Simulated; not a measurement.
The elements of this relaxed trial crystal are hidden behind letters.

```
lattice vectors (Å)
   3.0873    0.0000    0.0000
   0.0000    3.0873    0.0000
   0.0000    0.0000    4.1525
fractional positions
X 0.5000 0.5000 0.0000
Z 0.5000 0.5000 0.5000
Q 0.0000 0.0000 0.5000
```

Theory: DFT PBE, scalar-relativistic, plane waves, PAW. The final run on the 3-atom cell used 420 eV, a Γ-centred 16×16×12 mesh, 0.10 eV smearing and no spin polarisation.

```
Space group                                 : P4/mmm (No. 123)
Conventional cell                           : a = 3.087 Å, c = 4.152 Å
Volume per atom                             : 13.19 Å³
Density                                     : 9.30 g/cm³
Energy over the elements                    : +0.18 eV/atom
Gap on the 16×16×12 mesh of the 3-atom cell : 0 eV (a metal)
```

Energies are uncorrected and count from the elements' standard states at the same level.

Task: X is a p-block element of period 3, Z is a p-block element of period 2 and Q is a d-block element of period 6. Which elements are they?

Result: X = Al, Z = B, Q = W, so the formula is AlBW. Density times volume gives a mean mass of 9.30 × 13.19/1.6605 = 73.9 u per atom, and this set has 73.9 u. Al is surrounded by 2 B at 2.08 Å and 8 W at 3.01 Å; B is surrounded by 2 Al at 2.08 Å and 4 W at 2.18 Å; W is surrounded by 4 B at 2.18 Å, 8 Al at 3.01 Å and 4 W at 3.09 Å. Other sets within the hints have nearly the same mass, so mass alone doesn't settle it; this one was computed.

These runs have no spin–orbit coupling, which can matter for W. Symmetry constrained the relaxation, so the result can be a saddle point. Another cell of AlBW relaxed alike, in Cmcm (a cell as deposited in COD), lies 0.48 eV/atom lower, so this cell isn't the stable form at this level.

Wall times, where recorded: PBE single point (3 atoms), 2.3 s; PBE cell relaxation (3 runs, 3 to 6 atoms), 31 s to 2.3 min each. They ran on one thread of AMD EPYC 7R43 (Zen 3). Launch command: `dft run input.yaml --threads 1 --pin off --max-ram 2560MiB --backend cpu --events-out ev --progress --plain --runs-dir out`. The times give a sense of scale, and aren't a controlled comparison. The hosts were shared with other jobs. The program was a development build.
